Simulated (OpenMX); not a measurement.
# GaN (P6_3mc) in OpenMX: a series of runs

One crystal, GaN, is run at these levels: LDA; tasks: band structure, single point, equation of state.

All numbers are computed with OpenMX 3.8.5; they aren't measurements. Logs are shortened: lines on timing, memory, paths and dates and some standing lists are left out, and cuts for length are marked.

**Experimental background.**

“Studying electronic properties in GaN without electrical contacts using γ-γ vs e−-γ Perturbed Angular Correlations”, 2019, pmc:6823545 quotes, for a bulk crystal of GaN: band gap 3.503 ± 0.005 eV (direct).

The results are compared with them further down.

## 1. The crystal as given

The structure is hexagonal, space group P6_3mc (No. 186). Conventional cell: a = 3.180 Å, b = 3.180 Å, c = 5.166 Å, α = 90.00°, β = 90.00°, γ = 120.00°. Ga (site symmetry 3m) has 4 N at 1.94 to 1.95 Å as nearest neighbours. N (site symmetry 3m) is surrounded by 4 Ga at 1.94 to 1.95 Å.

## 2. Band structure, LDA

File GaN.dat:

```
System.CurrrentDirectory             ./
System.Name                          GaN
DATA.PATH                            ./DFT_DATA13
level.of.stdout                      1
level.of.fileout                     0
Species.Number                       2
<Definition.of.Atomic.Species
  Ga  Ga7.0-s3p2d2           Ga_CA13
  N   N6.0-s2p2d1            N_CA13
Definition.of.Atomic.Species>

Atoms.Number                         4
Atoms.SpeciesAndCoordinates.Unit     FRAC
<Atoms.SpeciesAndCoordinates
    1  Ga    0.6666666667    0.3333333333    0.5000000000   6.500  6.500
    2  Ga    0.3333333333    0.6666666667    0.0000000000   6.500  6.500
    3  N     0.6666666667    0.3333333333    0.8750000000   2.500  2.500
    4  N     0.3333333333    0.6666666667    0.3750000000   2.500  2.500
Atoms.SpeciesAndCoordinates>

Atoms.UnitVectors.Unit               Ang
<Atoms.UnitVectors
     3.1800000000    0.0000000000    0.0000000000
    -1.5900000000    2.7539607840    0.0000000000
     0.0000000000    0.0000000000    5.1660000000
Atoms.UnitVectors>

scf.XcType                           LDA
scf.SpinPolarization                 off
scf.ElectronicTemperature            580.226
scf.energycutoff                     500.0
scf.maxIter                          100
scf.EigenvalueSolver                 band
scf.Kgrid                            11 11 5
scf.Mixing.Type                      rmm-diisk
scf.Init.Mixing.Weight               0.05
scf.Min.Mixing.Weight                0.001
scf.Max.Mixing.Weight                0.3
scf.Mixing.History                   25
scf.Mixing.StartPulay                8
scf.criterion                        1.0e-8
scf.stress.tensor                    on
MD.Type                              nomd
Band.dispersion                      on
Band.Nkpath                          9
<Band.kpath
   11   0.000000  0.000000  0.000000    0.500000  0.000000  0.000000  G M
    7   0.500000  0.000000  0.000000    0.333333  0.333333  0.000000  M K
   13   0.333333  0.333333  0.000000    0.000000  0.000000  0.000000  K G
    6   0.000000  0.000000  0.000000    0.000000  0.000000  0.500000  G A
   11   0.000000  0.000000  0.500000    0.500000  0.000000  0.500000  A L
    7   0.500000  0.000000  0.500000    0.333333  0.333333  0.500000  L H
   13   0.333333  0.333333  0.500000    0.000000  0.000000  0.500000  H A
    6   0.500000  0.000000  0.500000    0.500000  0.000000  0.000000  L M
    6   0.333333  0.333333  0.000000    0.333333  0.333333  0.500000  K H
Band.kpath>
```

Potentials or basis: OpenMX 2013 LDA set, Ga7.0-s3p2d2, N6.0-s2p2d1, grid cutoff 500 Ry.

Command:

```
openmx GaN.dat -nt 1 > GaN.std
```

GaN.out:

```text
Required cutoff energy (Ryd) for 3D-grids = 500.0000
      Used cutoff energy (Ryd) for 3D-grids = 472.2713, 472.2713, 507.4454
  Num. of grids of a-, b-, and c-axes = 36, 36, 70

  Num.Grid1.    36
  Num.Grid2.    36
  Num.Grid3.    70

  Cell_Volume =    305.306310371344 (Bohr^3)
  GridVol     =      0.003365369382 (Bohr^3)
  Cell vectors (bohr) of the grid cell (gtv)
    gtv_a =  0.166925795658,  0.000000000000,  0.000000000000
    gtv_b = -0.083462897829,  0.144561979585,  0.000000000000
    gtv_c =  0.000000000000,  0.000000000000,  0.139461777957
    |gtv_a| =  0.166925795658
    |gtv_b| =  0.166925795656
    |gtv_c| =  0.139461777957

***********************************************************

***********************************************************
                  SCF history at MD= 1
***********************************************************

   SCF=   1  NormRD=  1.000000000000  Uele= -22.598635133200
   SCF=   2  NormRD=  3.277450654394  Uele= -22.558526959070
   SCF=   3  NormRD=  3.242139081447  Uele= -22.556116576268
   SCF=   4  NormRD=  1.657886483895  Uele= -22.458325810540
   SCF=   5  NormRD=  0.748401294395  Uele= -22.422564502963
   SCF=   6  NormRD=  0.485362261920  Uele= -22.427694024301
   SCF=   7  NormRD=  0.351058604836  Uele= -22.437785647961
   SCF=   8  NormRD=  0.250788370278  Uele= -22.443771912008
   SCF=   9  NormRD=  0.025401936639  Uele= -22.445376619713
   SCF=  10  NormRD=  0.004187393798  Uele= -22.439297856329
   SCF=  11  NormRD=  0.000563284803  Uele= -22.437626374183
   SCF=  12  NormRD=  0.000016902842  Uele= -22.437533174264
   SCF=  13  NormRD=  0.000003003137  Uele= -22.437525842455
   SCF=  14  NormRD=  0.000000268257  Uele= -22.437526195323
   SCF=  15  NormRD=  0.000000010224  Uele= -22.437526455789
   SCF=  16  NormRD=  0.000000001382  Uele= -22.437526463563

***********************************************************
        Total energy (Hartree) at MD = 1
***********************************************************

  Uele.        -22.437526463563

  Ukin.        188.466431963384
  UH0.       -2457.040952579399
  UH1.           0.062652076637
  Una.         -51.189294501832
  Unl.        -124.517313903213
  Uxc0.        -18.335710632804
  Uxc1.        -18.335710632804
  Ucore.      2306.927204677047
  Uhub.          0.000000000000
  Ucs.           0.000000000000
  Uzs.           0.000000000000
  Uzo.           0.000000000000
  Uef.           0.000000000000
  UvdW           0.000000000000
  Utot.       -173.962693532984

  Note:
[... 19 lines left out ...]
  (see also PRB 72, 045121(2005) for the energy contributions)

  Chemical potential (Hartree)      -0.203857421875

***********************************************************
           Eigenvalues (Hartree) of SCF KS-eq.
***********************************************************

   Chemical Potential (Hatree) =  -0.20385742187500
   Number of States            =  36.00000000000002
   Eigenvalues
              Up-spin           Down-spin

   kloop=0
   k1=  -0.45454 k2=  -0.45455 k3=  -0.40000

    1   -0.80407253155060  -0.80407253155060
    2   -0.80255841049524  -0.80255841049524
    3   -0.75280219178269  -0.75280219178269
    4   -0.75151142254155  -0.75151142254155
    5   -0.74959055543053  -0.74959055543053
    6   -0.74716251033943  -0.74716251033943
[... 45 lines left out ...]
   23    0.12285947685737   0.12285947685737
   24    0.13500272536673   0.13500272536673
   [... 40 higher levels ...]

   [... 300 further k-points ...]

   kloop=302
   k1=   0.00000 k2=  -0.00000 k3=   0.00000

    1   -0.83924924232717  -0.83924924232717
    2   -0.80698713802092  -0.80698713802092
    3   -0.75529229127360  -0.75529229127360
    4   -0.75465902653431  -0.75465902653431
    5   -0.75465902600870  -0.75465902600870
    6   -0.75221104079847  -0.75221104079847
[... 16 lines left out ...]
   23    0.10852376338734   0.10852376338734
   24    0.14837982731435   0.14837982731435
   [... 40 higher levels ...]

***********************************************************
                   Mulliken populations
***********************************************************

  Total spin moment (muB)   0.000000000

                    Up spin      Down spin     Sum           Diff
      1   Ga      6.130184572  6.130184572  12.260369144   0.000000000
      2   Ga      6.130184572  6.130184572  12.260369144   0.000000000
      3    N      2.869815428  2.869815428   5.739630856   0.000000000
      4    N      2.869815428  2.869815428   5.739630856   0.000000000

 Sum of MulP: up   =    18.00000 down          =    18.00000
              total=    36.00000 ideal(neutral)=    36.00000

  Decomposed Mulliken populations

    1   Ga          Up spin      Down spin     Sum           Diff
            multiple
  s           0    0.526740944  0.526740944   1.053481888   0.000000000
   sum over m      0.526740944  0.526740944   1.053481888   0.000000000
  s           1    0.013155549  0.013155549   0.026311099   0.000000000
   sum over m      0.013155549  0.013155549   0.026311099   0.000000000
  s           2   -0.007932582 -0.007932582  -0.015865164   0.000000000
   sum over m     -0.007932582 -0.007932582  -0.015865164   0.000000000
   sum over m+mul  0.531963911  0.531963911   1.063927822   0.000000000
  px          0    0.209897271  0.209897271   0.419794542   0.000000000
  py          0    0.209897713  0.209897713   0.419795427   0.000000000
  pz          0    0.203819910  0.203819910   0.407639819   0.000000000
   sum over m      0.623614894  0.623614894   1.247229788   0.000000000
  px          1    0.012344350  0.012344350   0.024688700   0.000000000
  py          1    0.012344247  0.012344247   0.024688493   0.000000000
  pz          1    0.010190255  0.010190255   0.020380510   0.000000000
   sum over m      0.034878851  0.034878851   0.069757702   0.000000000
   sum over m+mul  0.658493745  0.658493745   1.316987490   0.000000000
  d3z^2-r^2   0    0.996258848  0.996258848   1.992517697   0.000000000
  dx^2-y^2    0    0.997596587  0.997596587   1.995193173   0.000000000
  dxy         0    0.997596594  0.997596594   1.995193188   0.000000000
[... 74 lines left out ...]
  px          0    0.690159795  0.690159795   1.380319590   0.000000000
  py          0    0.690159294  0.690159294   1.380318587   0.000000000
  pz          0    0.689227957  0.689227957   1.378455914   0.000000000
   sum over m      2.069547046  2.069547046   4.139094091   0.000000000
  px          1   -0.006762937 -0.006762937  -0.013525874   0.000000000
  py          1   -0.006762965 -0.006762965  -0.013525929   0.000000000
  pz          1   -0.008265069 -0.008265069  -0.016530137   0.000000000
   sum over m     -0.021790970 -0.021790970  -0.043581941   0.000000000
   sum over m+mul  2.047756075  2.047756075   4.095512150   0.000000000
  d3z^2-r^2   0    0.003043676  0.003043676   0.006087352   0.000000000
  dx^2-y^2    0    0.002922444  0.002922444   0.005844887   0.000000000
  dxy         0    0.002922441  0.002922441   0.005844882   0.000000000
  dxz         0    0.002756280  0.002756280   0.005512559   0.000000000
  dyz         0    0.002756287  0.002756287   0.005512573   0.000000000
   sum over m      0.014401127  0.014401127   0.028802254   0.000000000
   sum over m+mul  0.014401127  0.014401127   0.028802254   0.000000000

***********************************************************
       xyz-coordinates (Ang) and forces (Hartree/Bohr)
***********************************************************

<coordinates.forces
  4
    1    Ga     1.59000   0.91799   2.58300  -0.000000029096 -0.000329483218 -0.002166582318
    2    Ga    -0.00000   1.83597   0.00000   0.000000027799  0.000329484295 -0.002166582310
    3     N     1.59000   0.91799   4.52025   0.000000004685  0.000208102073  0.002189978572
    4     N    -0.00000   1.83597   1.93725  -0.000000003386 -0.000208103151  0.002189978573
coordinates.forces>

***********************************************************
       Fractional coordinates of the final structure
***********************************************************

     1     Ga     0.66666666670000   0.33333333330000   0.50000000000000
     2     Ga     0.33333333330000   0.66666666670000   0.00000000000000
     3      N     0.66666666670000   0.33333333330000   0.87500000000000
     4      N     0.33333333330000   0.66666666670000   0.37500000000000
```

Wall time 3 min (1 thread of Arm Neoverse V2, shared host); peak memory 1.1 GiB.

What came out:

| Item | Value |
| --- | --- |
| Free energy | -4733.7660 eV |
| Pressure | -1.7 GPa |
| Largest force | 0.113 eV/Å |
| Band gap on the k mesh | 2.43 eV, direct |
| Band gap along the path | 2.43 eV, direct |
| Mulliken charges | Ga +0.74; N -0.74 e |

Forces in eV/Å, atoms in the order of the input:
```
Ga   0.000 -0.017 -0.111
Ga   0.000  0.017 -0.111
N    0.000  0.011  0.113
N    0.000 -0.011  0.113
```

Levels at the corners of the path, in eV from the valence-band top:
```csv
point,band 15,band 16,band 17,band 18,band 19,band 20,band 21,band 22
Γ,-1.11,-0.03,0.00,0.00,2.43,4.74,9.37,9.76
M,-4.40,-2.88,-2.37,-1.04,5.00,5.85,6.34,9.00
K,-5.49,-3.15,-3.15,-2.79,5.06,8.18,8.18,8.51
Γ,-1.11,-0.03,0.00,0.00,2.43,4.74,9.37,9.76
A,-0.58,-0.58,-0.58,-0.58,4.66,4.66,8.59,8.59
L,-2.04,-2.04,-2.01,-2.01,4.46,4.46,8.04,8.04
H,-4.35,-4.35,-1.58,-1.58,6.73,6.73,7.39,7.39
A|L,-0.58,-0.58,-0.58,-0.58,4.66,4.66,8.59,8.59
M|K,-4.40,-2.88,-2.37,-1.04,5.00,5.85,6.34,9.00
H,-4.35,-4.35,-1.58,-1.58,6.73,6.73,7.39,7.39
```

Caveat: Mulliken charges move with the basis; the basis of atomic orbitals isn't converged, which shifts pressures, moduli and gaps.

(Part 1 of 2 ends here.)
